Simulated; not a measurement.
PdPt:

```
CELL_PARAMETERS angstrom
1.38340 0.79871 4.56037
-1.38340 0.79871 4.56037
0.00000 -1.59741 4.56037
ATOMIC_POSITIONS crystal
Pt 0.50000 0.50000 0.50000
Pd 0.00000 0.00000 0.00000
```

The cell comes from a database or a generator and needn't be the stable form of this composition.

- Program: an electronic-structure code
- Task: relaxation of cell and atoms
- Functional: B3LYP
- Potentials or basis: built-in PAW
- Cutoff: 420 eV (not typed: the program's choice for these potentials)
- k mesh: 6 × 6 × 6
- Occupations: fermi-dirac, width 0.05 eV
- Spin: no spin polarisation

At the start: volume 15.12 Å³/atom.

How do energy, volume and symmetry change on relaxing?

It ends after 6 steps and the volume is 15.78 Å³/atom (+4.4 %); space group R-3m (No. 166, to 0.05 Å).

The path:
```csv
step,energy change (eV),largest force (eV/Å),volume (Å³)
1,0.0000,0.0000,30.23
2,0.0003,0.0000,33.05
3,-0.0376,0.0000,31.69
4,-0.0384,0.0000,31.55
5,-0.0385,0.0000,31.56
6,-0.0394,0.0000,31.56
```

Final structure:
```cif
data_structure
_symmetry_space_group_name_H-M 'P 1'
_symmetry_Int_Tables_number 1
_cell_length_a 4.8504
_cell_length_b 4.8504
_cell_length_c 4.8504
_cell_angle_alpha 33.855
_cell_angle_beta 33.855
_cell_angle_gamma 33.855
_cell_volume 31.56
loop_
_atom_site_label
_atom_site_type_symbol
_atom_site_fract_x
_atom_site_fract_y
_atom_site_fract_z
_atom_site_occupancy
Pt1 Pt 0.50000 0.50000 0.50000 1
Pd1 Pd 0.00000 0.00000 0.00000 1
```

Caveat: the k mesh is coarse (spacing up to 0.44 Å⁻¹), so the values aren't converged, least of all with exact exchange; the plane-wave basis is chosen anew once the cell has moved, so the energies of steps on either side of that aren't comparable; the PAW data sets come from PBE, with cores solved anew for the run's functional, which leaves a small shift of forces and pressure.

Cost: the B3LYP cell relaxation behind this (2 atoms in its input) took 80 s of wall time on one NVIDIA H100 GPU, with 2 threads of AMD EPYC 7R13 (Zen 3). The host was shared, so the time is rough. The program was a development build.
